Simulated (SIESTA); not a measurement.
Crystal: SiO2.

```
Si O
1.0
     4.91656    0.00000    0.00000
    -2.45828    4.25786    0.00000
     0.00000    0.00000    5.43163
Si O
3 6
Direct
  0.46880 0.00000 0.66667
  0.53120 0.53120 0.00000
  0.00000 0.46880 0.33333
  0.73144 0.14454 0.45218
  0.85546 0.58690 0.11885
  0.41310 0.26856 0.78551
  0.26856 0.41310 0.21449
  0.58690 0.85546 0.88115
  0.14454 0.73144 0.54782
```

The cell comes from a database or a generator and needn't be the stable form of this composition.

Base run:

| Property | Result |
| --- | --- |
| Program | SIESTA 5.4.2 |
| Functional | PBE |
| Potentials or basis | PseudoDojo 0.4 standard (PBE files) |
| Basis | DZDP (energy shift 0.003 Ry) |
| Grid cutoff | 800 Ry |
| Energy shift | 0.003 Ry |
| k mesh | 6 × 6 × 5 |
| Occupations | fermi-dirac, width 0.05 eV |
| Spin | no spin polarisation |

Its results: band gap on the k mesh 6.02 eV, indirect (least direct gap 6.33 eV); pressure 7.1 GPa; largest force 0.506 eV/Å.

The run is repeated on the same cell with these changes: basis from DZDP (energy shift 0.003 Ry) to SZP (energy shift 0.003 Ry). What comes out?

Band gap on the k mesh 6.94 eV, indirect (least direct gap 7.28 eV); pressure 15.6 GPa; largest force 1.122 eV/Å.

Caveats: an odd mesh through Γ misses points on the zone boundary, where band edges often lie; the basis of atomic orbitals isn't converged, which shifts pressures, moduli and gaps; forces of over 1 eV/Å show positions far from the minimum, so gaps and moduli don't describe the material at rest (some runs).

Of two timed runs behind this (PBE single point; inputs of 9 atoms), the shorter took 97 s of wall time and the longer 3.9 min, on one thread of Intel Xeon Platinum 8375C (Ice Lake). Launch command: `siesta SiO2.fdf > SiO2.out 2>&1`. The hosts were shared, so the times are rough.
